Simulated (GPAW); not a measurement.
Here is a GPAW 26.7.0 calculation.

run.py

```python
from ase.dft.bandgap import bandgap
from ase.io import read, write
from ase.units import GPa
from gpaw import GPAW, PW

atoms = read('POSCAR')

calc = GPAW(mode=PW(600),
            xc='PBE',
            kpts={'size': (8, 8, 8), 'gamma': True},
            occupations={'name': 'methfessel-paxton', 'order': 0, 'width': 0.012},
            nbands=18,
            convergence={'density': 1e-05, 'energy': 1e-05},
            maxiter=150,
            txt='gpaw.txt')
atoms.calc = calc
energy = atoms.get_potential_energy()
forces = atoms.get_forces()
stress = atoms.get_stress()
calc.write('gs.gpw')
write('result.traj', atoms)
print(f'Energy: {energy:.6f} eV')
print('Forces (eV/A):')
print(forces.round(4))
print('Stress (GPa):', (stress / GPa).round(3))
print('Fermi level:', round(calc.get_fermi_level(), 4), 'eV')
print(f'Gap: {bandgap(calc)[0]:.4f} eV, direct: {bandgap(calc, direct=True)[0]:.4f} eV')
```

Contents of POSCAR:

```
HgS
1.0
    0.0000000000      2.7907650000      2.7907650000
    2.7907650000      0.0000000000      2.7907650000
    2.7907650000      2.7907650000      0.0000000000
Hg S
1 1
Direct
    0.0000000000      0.0000000000      0.0000000000
    0.5000000000      0.5000000000      0.5000000000
```

Potentials or basis: GPAW PAW data sets (gpaw-data 1.2.1), pw.

Run with:

```bash
$ OMP_NUM_THREADS=1 python run.py
```

Q: What does it give for the pressure?

A: -0.3 GPa.

Q: Predict the band gap on the k mesh.

A: None (metal or under the smearing width).

Spin-orbit coupling is left out, which matters for the levels of Hg.

Cost: the PBE single point behind this (2 atoms in its input) needed 29 s on one thread of Arm Neoverse N1. The host was shared with other jobs, which can slow a run.
